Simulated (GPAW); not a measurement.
SnSeS:

```xyz
3
Lattice="3.7602 0.0000 0.0000 -1.8801 3.2564 0.0000 0.0000 0.0000 6.3640" Properties=species:S:1:pos:R:3 pbc="T T T"
Sn    0.0000    2.1710    0.0487
Se    0.0000    0.0000    4.8221
S     1.8801    1.0855    1.4933
```

The cell comes from a database or a generator and needn't be the stable form of this composition.

| Item | Value |
| --- | --- |
| Program | GPAW 26.7.0 |
| Task | relaxation of cell and atoms |
| Functional | PBEsol |
| Dispersion | D3(BJ) |
| Potentials or basis | PAW data sets generated in the run's folder for this functional |
| Cutoff | 600 eV |
| Basis | pw |
| k mesh | 7 × 7 × 4 |
| Occupations | fermi-dirac, width 0.05 eV |
| Spin | no spin polarisation |

At the start: pressure -2.7 GPa; volume 25.98 Å³/atom.

Problem. Where does the relaxation end?

Solution. Over 12 steps the energy falls by 38.2 meV/atom and the volume is 22.42 Å³/atom (-13.7 %); space group P3m1 (No. 156, to 0.05 Å).

Step by step:
```csv
step,energy change (eV),largest force (eV/Å),pressure (GPa),volume (Å³)
1,0.0000,0.0378,-2.72,77.93
2,-0.0078,0.0841,-2.34,77.44
3,-0.0337,0.4079,0.28,74.19
4,-0.0377,0.3728,0.30,73.91
5,-0.0577,0.0657,-0.09,71.77
6,-0.0599,0.0490,-0.19,71.66
7,-0.0959,0.3962,-0.81,68.45
8,-0.1052,0.3677,-0.68,67.77
9,-0.1118,0.2711,-0.36,67.62
10,-0.1138,0.1545,0.06,67.28
11,-0.1144,0.0551,0.09,67.34
12,-0.1146,0.0141,0.08,67.27
```

Final structure:
```
Sn Se S
1.0
     3.70365    0.00000    0.00000
    -1.85182    3.20745    0.00000
     0.00000    0.00000    5.66282
Sn Se S
1 1 1
Direct
  0.33333 0.66667 0.00820
  0.00000 0.00000 0.72623
  0.66667 0.33333 0.26557
```

Caveat: the real-space grid changes only in steps as the cell moves.

Cost: the PBEsol+D3(BJ) cell relaxation behind this (3 atoms in its input) took 2.6 min on one thread of AMD EPYC 9R45 (Zen 5). The host was shared, so the time is rough.
